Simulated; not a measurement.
Sensitivity of the gradients in H₇ClO₃ to the input

Cell: a Materials Project structure (computed, not necessarily an observed phase).

```cif
data_structure
_symmetry_space_group_name_H-M 'P 1'
_symmetry_Int_Tables_number 1
_cell_length_a 6.1366
_cell_length_b 6.6430
_cell_length_c 6.7219
_cell_angle_alpha 105.132
_cell_angle_beta 110.878
_cell_angle_gamma 109.897
_cell_volume 216.75
loop_
_atom_site_label
_atom_site_type_symbol
_atom_site_fract_x
_atom_site_fract_y
_atom_site_fract_z
_atom_site_occupancy
H1 H 0.39560 0.03419 0.23016 1
H2 H 0.57495 0.27222 0.46531 1
H3 H 0.91490 0.20468 0.08215 1
H4 H 0.17732 0.45272 0.08855 1
H5 H 0.06316 0.45849 0.31393 1
H6 H 0.74658 0.66963 0.78825 1
H7 H 0.45127 0.53457 0.56727 1
H8 H 0.22718 0.78171 0.65621 1
H9 H 0.93953 0.56681 0.54477 1
H10 H 0.73697 0.83840 0.57301 1
H11 H 0.00080 0.02121 0.57679 1
H12 H 0.70855 0.05927 0.46168 1
H13 H 0.40563 0.44773 0.97971 1
H14 H 0.23133 0.56254 0.86990 1
Cl15 Cl 0.42457 0.13530 0.79466 1
Cl16 Cl 0.97866 0.83200 0.11692 1
O17 O 0.58558 0.15249 0.35073 1
O18 O 0.07816 0.35806 0.18449 1
O19 O 0.63788 0.59775 0.60637 1
O20 O 0.12313 0.60188 0.59066 1
O21 O 0.83300 0.00040 0.57898 1
O22 O 0.32219 0.54783 0.01635 1
```

Atoms are numbered from 1 in the order listed; like atoms form one site, named after its first atom.

Reference run. The numbers come from a DFT calculation (PBE, plane waves and PAW, scalar-relativistic, 420 eV cutoff, Γ-centred 5×4×4 k-points, Fermi–Dirac smearing 0.02 eV).

(1) The input is changed as follows: `scf.occupations`: {method: fermi_dirac, width: 0.02} → {method: methfessel_paxton, width: 2.0}; `scf.max_iter`: not typed → 50. What happens to V_zz (10²¹ V/m²) and η?

Results:

(1) 

| site | atom | V_zz reference | η reference | V_zz changed | η changed |
| --- | --- | --- | --- | --- | --- |
| H1 | 1 | 3.00 | 0.13 | 2.98 | 0.13 |
| H6 | 6 | 2.15 | 0.16 | 2.12 | 0.16 |
| H7 | 7 | 3.92 | 0.07 | 3.93 | 0.07 |
| H8 | 8 | 2.55 | 0.15 | 2.53 | 0.15 |
| Cl15 | 15 | -5.12 | 0.89 | -5.64 | 0.86 |
| Cl16 | 16 | 4.00 | 0.83 | 4.39 | 0.86 |
| O17 | 17 | -13.01 | 0.66 | -13.01 | 0.66 |
| O18 | 18 | -14.98 | 0.49 | -15.08 | 0.48 |
| O19 | 19 | 11.46 | 0.96 | 11.54 | 0.93 |
| O20 | 20 | -11.52 | 0.98 | -11.53 | 0.98 |
| O21 | 21 | -14.37 | 0.37 | -14.40 | 0.37 |
| O22 | 22 | -13.25 | 0.60 | -13.29 | 0.59 |

The largest change of V_zz is on Cl15, from -5.12 to -5.64. In per cent, |V_zz| changes by -1 to 0 on H, +10 on Cl, 0 to +1 on O (all sites that start above 0.5). The table leaves out 10 of the 22 sites, with |V_zz| up to 3.88; their tensors move by 0.02 at most along any direction. The statements above cover all sites. SCF iterations: 7 and 10. The changed input holds a smearing of electronvolts, so its numbers aren't properties of the crystal.

On the reference run: The lattice is static: at room temperature water may turn and average the couplings of its hydrogen.

Of two timed runs behind this (inputs of 22 atoms), the shorter took 56 s of wall time and the longer 1.9 min, on one thread of Arm Neoverse V2. Launch command: `dft run input.yaml --threads 1 --pin off --max-ram 2560MiB --backend cpu --events-out ev --progress --plain --runs-dir out`. The hosts were shared, and the program was a development build.
